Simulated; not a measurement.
The system is BaAs2Ru2.

```
Ba Ru As
1.0
    -2.08560    2.08560    6.21246
     2.08560   -2.08560    6.21246
     2.08560    2.08560   -6.21246
Ba Ru As
1 2 2
Direct
  0.00000 0.00000 0.00000
  0.25000 0.75000 0.50000
  0.75000 0.25000 0.50000
  0.34863 0.34863 0.00000
  0.65137 0.65137 0.00000
```

The cell is a database's computed one.

```yaml
Program: an electronic-structure code
Task: relaxation of cell and atoms
Functional: revPBE
Dispersion: D4
Potentials_or_basis: built-in PAW
Cutoff: "420 eV (not typed: the program's choice for these potentials)"
k_mesh: 9 × 9 × 9
Occupations: fermi-dirac, width 0.05 eV
Spin: no spin polarisation
```

At the start: volume 21.62 Å³/atom.

**Question.** How do energy, volume and symmetry change on relaxing?

**Answer.** It ends after 6 steps and the volume is 20.94 Å³/atom (-3.1 %); space group I4/mmm (No. 139, to 0.05 Å).

The path:
| step | energy change (eV) | largest force (eV/Å) | volume (Å³) |
| --- | --- | --- | --- |
| 1 | 0.0000 | 0.4206 | 108.09 |
| 2 | -0.0243 | 0.2470 | 103.02 |
| 3 | -0.0371 | 0.0208 | 104.97 |
| 4 | -0.0374 | 0.0078 | 104.82 |
| 5 | -0.0375 | 0.0005 | 104.72 |
| 6 | -0.0369 | 0.0005 | 104.72 |

Final structure:
```yaml
crystal:
  lattice:
    - [-2.07800, 2.07800, 6.06284]
    - [2.07800, -2.07800, 6.06284]
    - [2.07800, 2.07800, -6.06284]
  atoms:
    - { symbol: Ba, position: [0.00000, 0.00000, 0.00000] }
    - { symbol: Ru, position: [0.25000, 0.75000, 0.50000] }
    - { symbol: Ru, position: [0.75000, 0.25000, 0.50000] }
    - { symbol: As, position: [0.35310, 0.35310, 0.00000] }
    - { symbol: As, position: [0.64690, 0.64690, 0.00000] }
```

Caveat: the plane-wave basis is chosen anew once the cell has moved, so the energies of steps on either side of that aren't comparable; pairwise dispersion overbinds metals, which lowers pressure and volume; the PAW data sets come from PBE, with cores solved anew for the run's functional, which leaves a small shift of forces and pressure.

Time and hardware: the revPBE+D4 cell relaxation behind this (5 atoms in its input) took 19 s of wall time on 2 threads of AMD EPYC 9R45 (Zen 5), with a peak memory of 0.7 GiB. Launch command: `dft run input.yaml --threads 2 --pin off --max-ram 5632MiB --backend cpu --events-out ev --progress --plain --runs-dir out`. The host was shared with other jobs. The program was a development build.
